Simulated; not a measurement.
# TePd (P6_3/mmc): notebook

Runs on TePd. Level: LDA. Tasks: phonons, elastic constants.

Everything below comes from runs of the program. Logs are shortened: lines on timing, memory, paths and dates and some standing lists are left out, and cuts for length are marked.

### 1 The crystal as given

The structure is hexagonal, space group P6_3/mmc (No. 194). Conventional cell: a = 4.152 Å, b = 4.152 Å, c = 5.672 Å, α = 90.00°, β = 90.00°, γ = 120.00°. Te (site symmetry -6m2) is surrounded by 6 Pd at 2.79 Å. Pd (site symmetry -3m) is surrounded by 6 Te at 2.79 Å and 2 Pd at 2.84 Å.

### 2 Phonons, LDA

input.yaml reads:

```yaml
crystal:
  lattice:
    - [4.1521, 0.0, 0.0]
    - [-2.07605, 3.5958240791, 0.0]
    - [0.0, 0.0, 5.6719]
  atoms:
    - { symbol: Te, position: [0.6666666667, 0.3333333333, 0.75] }
    - { symbol: Te, position: [0.3333333333, 0.6666666667, 0.25] }
    - { symbol: Pd, position: [0.0, 0.0, 0.5] }
    - { symbol: Pd, position: [0.0, 0.0, 0.0] }
hamiltonian:
  xc: lda
  pseudopotentials: { kind: paw }
kpoints:
  mp_grid: { grid: [5, 5, 4] }
scf:
  occupations: { method: fermi_dirac, width: 0.05 }
phonons:
  method: dfpt
```

Potentials or basis: built-in PAW.

Run with:

```
dft run input.yaml --threads 2 --pin off --max-ram 5632MiB --backend cpu --events-out ev --progress --plain --runs-dir out
```

Log:

```text
Warning: RAYON_NUM_THREADS=2 ignored (pool sized by the plan → 2); use --threads N
Engine: dft, x86_64-unknown-linux-gnu
Pseudopotentials: kind: paw
Pseudopotential: Te, paw, valence charge 16, recommended cutoff 420 eV (normal), Te.paw
Pseudopotential: Pd, paw, valence charge 18, recommended cutoff 420 eV (normal), Pd.paw
Functional definition: SPW92
  exchange = slater_x
  correlation = pw_c
Crystal: 4 atoms, lattice volume = 84.683 Å³
Basis set: ecut = 420 eV, 1645 PW (Γ), exchange–correlation on 60×60×80 points (8 copies of the dense FFT grid, shifted against one another)
Bands: 41, of which v1, the nominal top of the filled ones, is band 34 counted from 1 (33 counted from 0)
Symmetry: 24 space group operations
k-points: 33 of 100 (irreducible under 2 space group operations, time reversal used)
Non-local potential: Te, projectors of the file, l = 0: 2, l = 1: 2, l = 2: 2, l = 3: 2
Non-local potential: Pd, projectors of the file, l = 0: 2, l = 1: 2, l = 2: 2, l = 3: 1
PAW form: soft (Blöchl's): semilocal exchange-correlation on the pseudo side does not see the compensation charge
PAW frozen core: Te, regenerated for the run's functional, and the local potential with it (the file was generated under x = pbe(κ = 0.804, μ = 0.2195149727645171), c = pbe(β = 0.06672455060314922))
PAW frozen core: Pd, regenerated for the run's functional, and the local potential with it (the file was generated under x = pbe(κ = 0.804, μ = 0.2195149727645171), c = pbe(β = 0.06672455060314922))
PAW one-centre angular grid: Te, 590 points (default); XC on 64 Gauss nodes
PAW one-centre angular grid: Pd, 590 points (default); XC on 64 Gauss nodes
Initial density: superposition of atomic densities (neutral atoms: chi_scale 0, normalization atom), corrected by the library's trained network
Initial wavefunctions: pseudopotential atomic-orbital guess
Functional: x = slater, c = lda
SCF iter   1: F=—  HF=-27345.062703 eV  |F-HF|=—  |Δ(HF+E_count)|=         —  Δρ=1.10e-2  dr2=1.04e-1  ethr=1.77e-3  ⟨swp⟩=6.8  Hψ=5497  notcnv=0  defer=12
preconditioner: auto → LDOS  [insulator: Δε(μ)=0.143 eV  Ē_g=8.675 eV  σ=0.050 eV  W_gap=0.54  n_scr=22 (ndim 8)  ℏωp=22.8 eV  f_vac=0.021  D(μ)=2.05/eV (n_scr^D=20)  ε∞_Penn≈7.9  β→1.0]
SCF iter   2: F=—  HF=-27345.050430 eV  |F-HF|=—  |Δ(HF+E_count)|=   1.23e-2  Δρ=6.75e-3  dr2=3.08e-2  ethr=1.53e-4  ⟨swp⟩=2.2  Hψ=2792  notcnv=0  defer=37
SCF iter   3: F=—  HF=-27345.040109 eV  |F-HF|=—  |Δ(HF+E_count)|=   1.03e-2  Δρ=1.29e-3  dr2=1.34e-3  ethr=4.53e-5  ⟨swp⟩=2.0  Hψ=2566  notcnv=0  defer=37
SCF iter   4: F=—  HF=-27345.039812 eV  |F-HF|=—  |Δ(HF+E_count)|=   2.97e-4  Δρ=1.09e-4  dr2=7.65e-6  ethr=1.97e-6  ⟨swp⟩=2.0  Hψ=1745  notcnv=0  defer=37
SCF iter   5: F=—  HF=-27345.039807 eV  |F-HF|=—  |Δ(HF+E_count)|=   5.36e-6  Δρ=1.93e-5  dr2=2.28e-7  ethr=1.12e-8  ⟨swp⟩=2.0  Hψ=2196  notcnv=0  defer=37
SCF iter   6: F=—  HF=-27345.039811 eV  |F-HF|=—  |Δ(HF+E_count)|=   4.23e-6  Δρ=2.18e-6  dr2=1.48e-9  ethr=3.36e-10  ⟨swp⟩=2.6  Hψ=2478  notcnv=0  defer=37
SCF iter   7: F=—  HF=-27345.039811 eV  |F-HF|=—  |Δ(HF+E_count)|=  4.29e-10  Δρ=4.11e-7  dr2=9.42e-11  ethr=2.17e-12  ⟨swp⟩=2.0  Hψ=2188  notcnv=0  defer=37
SCF iter   8: F=-27345.039811 eV  HF=-27345.039811 eV  |F-HF|=0.00e0  |Δ(HF+E_count)|=  7.28e-12  Δρ=8.03e-8  dr2=2.66e-12  ethr=1.00e-12  ⟨swp⟩=11.2  Hψ=6798  notcnv=0
SCF 1 converged in 8 iterations: F = -27345.039811 eV  dr2 = 2.66e-12
DFPT response loops at Γ: preconditioner auto → Kerker (q_TF=auto, 2.630 Å⁻¹) (partly filled bands, converged f_vac=0.020); β = 1.00, the filter's whole step (`scf.mixing.beta` (0.50) is not read by the response loops under this deck's `scf.mixing.preconditioner`; to damp them name `kerker` or `kerker_dos`, under which they read `scf.mixing.beta`, and type it under 1.00, their step now; both keys bind the ground state too); Broyden in place of MSR1
SCF converged after 8 iterations
Free energy (F): -27345.039811 eV
Harris-Foulkes:  -27345.039811 eV  (|F-HF|=0.00e0)
Internal energy: -27345.023267 eV  (E = F + TS)
E sigma→0 (E₀):  -27345.031539 eV
Entropy (-TS):   -0.016545 eV (-4.136 meV/atom)
Fermi energy:    14.640498 eV
--- Per-component energies (eV) ---
  E_band       = -837.892245
  E_kinetic    = 1395.157729
  E_local      = -6550.241814  (includes V_loc(G=0)·N_el)
  E_nonlocal   = -161.887331
  E_hartree    = 3272.959167
  E_xc         = -584.548745
  E_vxc        = -634.418249  (∫ρ·V_xc dr)
  E_paw        = -16268.054888  (= ΣΔE_a)
  E_vpaw       = -1432.420924  (= ΣTr[D̂ρ^β])
  E_aug_tail   = 0.000031  (compensation charges beyond the density's cutoff)
  E_ewald      = -8451.126206
  E_core_change = 2.718790  (= ΣΔE_core)
  E_smearing   = -0.016545  (= −TS)
  E_closure    = 0.000000  (closes the sum)
  Σ components = -27345.039811   (vs F -27345.039811, Δ=0.00e0)
--- Band table (eV; the first three rows and the last of 33) ---
  k-point 0: bands = ["-69.8733", "-69.8608", "-35.7389", "-35.7021", "-35.7021", "-35.6863", "-35.6863", "-35.5756", "-22.8022", "-22.8022", "-22.7954", "-22.7954", "-22.7953", "-22.7949", "-22.7934", "-22.7934", "-22.7905", "-22.7905", "1.0891", "3.4394", "8.1024", "9.1828", "9.1828", "10.1220", "10.9581", "10.9581", "11.4027", "11.4027", "12.4541", "12.4541", "13.5304", "13.5304", "14.3643", "15.0867", "16.4153", "16.4153", "16.9606", "17.8124", "19.8596", "19.8596", "22.7162"]
  k-point 1: bands = ["-69.8715", "-69.8626", "-35.7152", "-35.6998", "-35.6998", "-35.6886", "-35.6886", "-35.5997", "-22.8008", "-22.8008", "-22.7959", "-22.7959", "-22.7952", "-22.7950", "-22.7934", "-22.7934", "-22.7915", "-22.7915", "1.3273", "2.9078", "8.9169", "9.3993", "9.3993", "10.3703", "10.8779", "10.8779", "11.1153", "11.1153", "12.0500", "12.0500", "13.6059", "13.8261", "14.3527", "14.3527", "16.1930", "16.1930", "17.7305", "18.8444", "20.0014", "20.0014", "21.6814"]
  k-point 2: bands = ["-69.8671", "-69.8671", "-35.6942", "-35.6942", "-35.6942", "-35.6942", "-35.6577", "-35.6577", "-22.7979", "-22.7979", "-22.7979", "-22.7979", "-22.7951", "-22.7951", "-22.7929", "-22.7929", "-22.7929", "-22.7929", "1.9976", "1.9976", "10.0148", "10.0148", "10.0148", "10.0148", "10.3209", "10.3209", "11.5304", "11.5304", "11.5304", "11.5304", "12.7461", "12.7461", "15.4736", "15.4736", "15.4736", "15.4736", "19.0869", "19.0869", "20.5527", "20.5527", "20.5527"]
  k-point 32: bands = ["-69.8670", "-69.8670", "-35.6955", "-35.6955", "-35.6948", "-35.6948", "-35.6575", "-35.6575", "-22.7996", "-22.7996", "-22.7973", "-22.7973", "-22.7940", "-22.7940", "-22.7921", "-22.7921", "-22.7912", "-22.7912", "2.5629", "2.5629", "8.7217", "8.7217", "9.8840", "9.8840", "10.7624", "10.7624", "11.4422", "11.4422", "11.7410", "11.7410", "12.7034", "12.7034", "13.2242", "13.2242", "15.5990", "15.5990", "19.1968", "19.1968", "20.7557", "20.7557", "22.0211"]
--- Phonons (Γ-DFPT): 4 representative perturbations + reference, on 33 of 100 k-points (Σ response iterations 12) ---
  k mesh reduced under 2 symmetry operations, with k and −k counted as one. Each operation leaves every solved perturbation unchanged. A smaller set is not used because it would not reduce the number of displacements times k-points to solve
  ASR residual: 3.205e-4 → 0.000e0 eV/Å²; symmetrization residual: 6.010e-5 eV/Å²
  ASR residual per site (eV/Å²): 1.22e-4 1.22e-4 3.21e-4 3.21e-4
  Γ frequencies (cm⁻¹): 0.00 0.00 0.00 68.98 68.98 101.96 101.96 113.05 138.39 139.74 139.74 178.19
  non-analytic LO–TO correction: not included (Born effective charges unavailable; polar crystals: no LO–TO splitting at Γ)
```

It took 10 s on 2 threads of AMD EPYC 9R45 (Zen 5), shared host; peak memory 0.71 GiB.

Results:

```yaml
Free_energy: -27345.0398 eV
Band_gap_on_the_k_mesh: none (metal or under the smearing width)
Highest_phonon_frequency_at_Γ: 178 cm⁻¹
```

Levels at points of the mesh, in eV from the Fermi level:
```
            k point  band 32  band 33  band 34  band 35  band 36  band 37
 (0.00, 0.00, 0.00)    -1.11    -0.28     0.45     1.77     1.77     2.32
(0.00, 0.00, -0.50)    -1.89     0.83     0.83     0.83     0.83     4.45
```

Phonon frequencies in cm⁻¹ (negative: imaginary):
| q point | frequencies |
| --- | --- |
| (0.000, 0.000, 0.000) | 0 0 0 69 69 102 102 113 138 140 140 178 |

Caveat: the PAW data sets come from PBE, with cores solved anew for the run's functional, which leaves a small shift of forces and pressure. Spin-orbit coupling is left out, which matters for the levels of Te.

### 3 Elastic constants, LDA

input.yaml: that of step 2 with these lines changed.

```diff
@@ -17,3 +17,7 @@
   occupations: { method: fermi_dirac, width: 0.05 }
-phonons:
-  method: dfpt
+output:
+  forces: true
+  stress: true
+elastic:
+  mode: relaxed_ion
+  stencil: two_point
```

Potentials or basis: built-in PAW.

Run with:

```
dft run input.yaml --threads 2 --pin off --max-ram 5632MiB --backend cpu --events-out ev --progress --plain --runs-dir out
```

It took 9.8 s on 2 threads of AMD EPYC 9R45 (Zen 5), shared host; peak memory 0.49 GiB.

The run converged. Its results:

```
Free energy            : -27345.0398 eV
Pressure               : -3.8 GPa
Band gap on the k mesh : none (metal or under the smearing width)
Voigt bulk modulus     : 106 GPa
```

Stress tensor (GPa, compression positive):
```
-3.45  0.00  0.00
 0.00 -3.45  0.00
 0.00  0.00 -4.49
```

Levels at points of the mesh, in eV from the Fermi level:
| k point | band 30 | band 31 | band 32 | band 33 | band 34 | band 35 | band 36 | band 37 | band 38 | band 39 |
| --- | --- | --- | --- | --- | --- | --- | --- | --- | --- | --- |
| (0.00, 0.00, 0.00) | -2.19 | -1.11 | -1.11 | -0.28 | 0.45 | 1.77 | 1.77 | 2.32 | 3.17 | 5.22 |
| (0.00, 0.00, -0.50) | -3.11 | -1.89 | -1.89 | 0.83 | 0.83 | 0.83 | 0.83 | 4.45 | 4.45 | 5.91 |

Elastic tensor in Voigt notation (GPa, in the Cartesian axes of the cell as first typed):
```
146 100  76   0   0   0
100 146  76   0   0   0
 75  75 158   0   0   0
  0   0   0  21   0   0
  0   0   0   0  21   0
  0   0   0   0   0  23
```

Caveat: the cell is more than 3 GPa from zero pressure, which shifts response properties; elastic constants of metals need much finer meshes, so these are rough; the PAW data sets come from PBE, with cores solved anew for the run's functional, which leaves a small shift of forces and pressure. Spin-orbit coupling is left out, which matters for the levels of Te.
